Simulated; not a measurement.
# NiO2: a vibration from a frozen displacement

The calculation used DFT PBEsol, scalar-relativistic, plane waves, PAW. Settings: plane waves to 420 eV, k-mesh 6×6×6 (Γ-centred), Gaussian smearing 0.05 eV. No spin polarisation. A magnetic state may lie lower. Energies are free energies at this smearing, counted from the undisturbed cell; pressure is positive in compression.

Zero of the scan (relaxed at this level; it needn't be the usual structure):

```
Ni O
1.0
    -5.56905    0.00000    0.00000
    -2.78453    4.82294    0.00000
    -2.78453    0.00000   -4.87891
Ni O
4 8
Cartesian
  -5.5691 0.0000 -2.4395
  -6.9613 2.4115 -2.4395
  -2.7845 0.0000 -2.4395
  -4.1768 2.4115 -2.4395
  -4.1768 0.8038 -1.5066
  -5.5691 3.2153 -1.5066
  -1.3923 0.8038 -1.5066
  -2.7845 3.2153 -1.5066
  -5.5691 1.6076 -3.3723
  -6.9613 4.0191 -3.3723
  -8.3536 1.6076 -3.3723
  -9.7458 4.0191 -3.3723
```

The cell holds layers and no dispersion correction was added, so their binding is poorly described.

Atom 1 (Ni) is moved by x along the Cartesian unit vector (0.000, 0.000, 1.000); the cell and all other atoms stay fixed. The cell's volume is 131.04 Å³; the moved atoms weigh 58.693 u together and the others 304.072 u. Some rows repeat others by symmetry and weren't run.

| x (Å) | ΔE (meV/cell) | total force on the moved atoms along the move (eV/Å) | pressure (GPa) |
| --- | --- | --- | --- |
| -0.3000 | 1248.26 | 7.7314 | 2.5602 |
| -0.2500 | 885.60 | 6.7444 | 1.8291 |
| -0.2000 | 576.57 | 5.5920 | 1.2003 |
| -0.1500 | 328.60 | 4.3082 | 0.6921 |
| -0.1000 | 147.40 | 2.9265 | 0.3201 |
| -0.0500 | 37.05 | 1.4796 | 0.0919 |
| 0.0000 | 0.00 | 0.0000 | 0.0151 |
| 0.0500 | 37.05 | -1.4796 | 0.0919 |
| 0.1000 | 147.40 | -2.9265 | 0.3201 |
| 0.1500 | 328.60 | -4.3082 | 0.6921 |
| 0.2000 | 576.57 | -5.5920 | 1.2003 |
| 0.2500 | 885.60 | -6.7444 | 1.8291 |
| 0.3000 | 1248.26 | -7.7314 | 2.5602 |

Problem. What frequency belongs to this motion?

Solution. The force constant is k = −dF/dx = 29.592 eV/Å², from the parabola through x = -0.0500, 0 and 0.0500. In every cell the moved atoms swing against the rest, so the mass is μ = m₁m₂/(m₁ + m₂) = 49.197 u, and ν̃ = 521.5 cm⁻¹ × √(|k|/μ) = 404 cm⁻¹. The pattern needn't be a normal mode: ν̃² is then a weighted mean of the squared nonzero frequencies at the zone centre of this cell, taken without macroscopic field, so it lies between the lowest and the highest of them.

Problem. How far does the harmonic law reach?

Solution. At x = -0.300 Å, kx²/2 = 1331.64 meV against the computed 1248.26 meV (-6.3 %): the well is still close to harmonic there.

Problem. The pressure changes with x². What does that say about the frequency under compression?

Solution. With E = k(V)x²/2, k ∝ V^(−2γ) and x scaling with the cell as V^(1/3), P − P0 = −∂E/∂V = (2γ − 2/3) ΔE/V. At x = 0.1000 Å, V(P − P0) = 131.04 × 0.30499 / 160.2 eV = 249.45 meV and ΔE = 147.40 meV, so γ = 1/3 + V(P − P0)/(2ΔE) = 1.18. This is the Grüneisen parameter of the motion under uniform scaling of the cell: shrinking the cell evenly by 1 % in volume raises the frequency by about 1.18 %.

Cost: 7 runs of about 4.5 core-minutes in all, on Intel Xeon 6975P-C (Granite Rapids) (shared hosts).